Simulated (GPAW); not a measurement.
InPd:

```xyz
2
Lattice="3.2719 0.0000 0.0000 0.0000 3.2719 0.0000 0.0000 0.0000 3.2719" Properties=species:S:1:pos:R:3 pbc="T T T"
In    0.0000    0.0000    0.0000
Pd    1.6359    1.6359    1.6359
```

The cell comes from a database or a generator and needn't be the stable form of this composition.

| Property | Result |
| --- | --- |
| Program | GPAW 26.7.0 |
| Task | relaxation of cell and atoms |
| Functional | PBEsol |
| Potentials or basis | PAW data sets generated in the run's folder for this functional |
| Cutoff | 600 eV |
| Basis | pw |
| k mesh | 8 × 8 × 8 |
| Occupations | fermi-dirac, width 0.05 eV |
| Spin | no spin polarisation |

At the start: pressure -3.1 GPa; volume 17.51 Å³/atom.

Problem. Where does the relaxation end?

Solution. Over 3 steps the energy falls by 4.1 meV/atom and the volume is 17.08 Å³/atom (-2.5 %); space group Pm-3m (No. 221, to 0.05 Å).

The path:
| step | energy change (eV) | largest force (eV/Å) | pressure (GPa) | volume (Å³) |
| --- | --- | --- | --- | --- |
| 1 | 0.0000 | 0.0000 | -3.14 | 35.03 |
| 2 | -0.0042 | 0.0000 | -2.23 | 34.77 |
| 3 | -0.0082 | 0.0000 | 0.11 | 34.16 |

Final structure:
```cif
data_structure
_symmetry_space_group_name_H-M 'P 1'
_symmetry_Int_Tables_number 1
_cell_length_a 3.2448
_cell_length_b 3.2448
_cell_length_c 3.2448
_cell_angle_alpha 90.000
_cell_angle_beta 90.000
_cell_angle_gamma 90.000
_cell_volume 34.16
loop_
_atom_site_label
_atom_site_type_symbol
_atom_site_fract_x
_atom_site_fract_y
_atom_site_fract_z
_atom_site_occupancy
In1 In 0.00000 0.00000 0.00000 1
Pd1 Pd 0.50000 0.50000 0.50000 1
```

Caveat: the real-space grid changes only in steps as the cell moves.

Time and hardware: the PBEsol cell relaxation behind this (2 atoms in its input) needed 81 s of wall time on one thread of Arm Neoverse N1. The host was shared with other jobs.
